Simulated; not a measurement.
Input and command of a plane-wave DFT calculation:

```yaml
crystal:
  lattice:
    - [-5.4338342764, 5.4338342764, -5.4338342764]
    - [5.4338342764, -5.4338342764, -5.4338342764]
    - [-5.4338342764, -5.4338342764, 5.4338342764]
  atoms:
    - { symbol: Si, position: [0.5, 0.0, 0.25] }
    - { symbol: Si, position: [0.25, 1.0, 0.5] }
    - { symbol: Si, position: [1.0, 1.0, 0.75] }
    - { symbol: Si, position: [0.75, 0.75, 0.25] }
    - { symbol: Si, position: [0.75, 1.0, 1.0] }
    - { symbol: Si, position: [0.5, 0.75, 0.5] }
    - { symbol: Si, position: [0.25, 0.75, 0.75] }
    - { symbol: Si, position: [0.0, 0.5, 0.25] }
    - { symbol: Si, position: [1.0, 0.75, 1.0] }
    - { symbol: Si, position: [0.75, 0.5, 0.5] }
    - { symbol: Si, position: [0.5, 0.5, 0.75] }
    - { symbol: Si, position: [0.25, 0.25, 0.25] }
    - { symbol: Si, position: [0.25, 0.5, 0.0] }
    - { symbol: Si, position: [1.0, 0.25, 0.5] }
    - { symbol: Si, position: [0.75, 0.25, 0.75] }
    - { symbol: Si, position: [0.5, 0.25, 0.0] }
    - { symbol: Si, position: [0.75, 0.25, 0.5] }
    - { symbol: Si, position: [0.5, 0.25, 0.75] }
    - { symbol: Si, position: [0.25, 0.25, 0.0] }
    - { symbol: Si, position: [0.0, 0.0, 0.5] }
    - { symbol: Si, position: [0.0, 0.25, 0.25] }
    - { symbol: Si, position: [0.75, 0.0, 0.75] }
    - { symbol: Si, position: [0.5, 0.0, 0.0] }
    - { symbol: Si, position: [0.25, 0.75, 0.5] }
    - { symbol: Si, position: [0.25, 0.0, 0.25] }
    - { symbol: Si, position: [0.0, 0.75, 0.75] }
    - { symbol: Si, position: [0.75, 0.75, 0.0] }
    - { symbol: Si, position: [0.5, 0.5, 0.5] }
    - { symbol: Si, position: [0.5, 0.75, 0.25] }
    - { symbol: Si, position: [0.25, 0.5, 0.75] }
    - { symbol: Si, position: [0.0, 0.5, 0.0] }
    - { symbol: Si, position: [0.75, 0.5, 0.25] }
    - { symbol: Na, position: [-0.0126860392, 0.003188299, -0.0090145431] }
total_charge: 1
basis:
  ecutwfc: 420
  xc_grid: 2
kpoints:
  mp_grid: { grid: [2, 2, 2], shift: [0.5, 0.5, 0.5] }
hamiltonian:
  xc: pbesol
scf:
  occupations: { method: gaussian, width: 0.02 }
output:
  forces: true
  stress: false
  eigenvalues: true
  write_density: true
  write_potential: true
  elf: true
  volumetric_format: npy
relax:
  adjacent_minimum: "off"
  f_tol: 0.02
  max_steps: 60
```

```bash
dft run input.yaml --threads 8 --pin off --max-ram 20480MiB --backend cpu --events-out ev --progress --plain --runs-dir out
```

Processor: Intel(R) Xeon(R) Platinum 8259CL CPU @ 2.50GHz (Skylake/Cascade Lake), 8 threads, on a host shared with other jobs.

Task: Estimate time, memory and problem size.

Result: About 28 s on 8 threads of Intel(R) Xeon(R) Platinum 8259CL CPU @ 2.50GHz (Skylake/Cascade Lake), with other jobs on the host, peak memory 1.6 GiB. It solves 101 bands at 4 k points (the mesh reduced by the symmetry that the task leaves, which can be less than the crystal's) with about 12527 plane waves, in 21 SCF iterations over 5 ionic steps.
